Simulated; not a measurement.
CaF2:

```
CELL_PARAMETERS angstrom
3.53250 0.00000 0.00000
0.00000 4.16744 0.00000
0.00000 0.00000 5.97778
ATOMIC_POSITIONS crystal
Ca 0.00000 0.85503 0.20191
Ca 0.00000 0.14497 0.70191
F 0.50000 0.91036 0.48008
F 0.00000 0.36682 0.35101
F 0.00000 0.63318 0.85101
F 0.50000 0.08964 0.98008
```

The cell comes from a database or a generator and needn't be the stable form of this composition.

Base run:

| Property | Result |
| --- | --- |
| Program | unnamed code |
| Functional | PBE |
| Potentials or basis | built-in PAW |
| Cutoff | 420 eV (not typed: the program's choice for these potentials) |
| k mesh | 8 × 7 × 5 |
| Occupations | fermi-dirac, width 0.05 eV |
| Spin | no spin polarisation |

Its results: band gap on the k mesh 6.28 eV, indirect (least direct gap 6.65 eV); pressure -0.1 GPa; largest force 0.035 eV/Å.

The run is repeated on the same cell with these changes: functional from PBE to r2SCAN; cutoff from 420 eV (not typed: the program's choice for these potentials) to 500 eV (not typed: the program's choice for these potentials). What comes out?

Band gap on the k mesh 6.95 eV, indirect (least direct gap 7.32 eV); pressure -3.0 GPa; largest force 0.081 eV/Å.

r2SCAN gives the wider gap, since meta-GGAs in the generalised Kohn-Sham scheme recover part of the derivative discontinuity.

Caveats: the PAW data sets come from PBE, with cores solved anew for the run's functional, which leaves a small shift of forces and pressure (some runs).

Wall time of the runs with 6 atoms in the input: PBE band structure, 26 s; r2SCAN band structure, 64 s. They ran on one thread of Intel Xeon at 2.3 GHz. Launch command: `dft run input.yaml --threads 1 --pin off --max-ram 3584MiB --backend cpu --events-out ev --progress --plain --runs-dir out`. Each time covers all that its run computed. The hosts were shared, so the times are rough. The program was a development build.
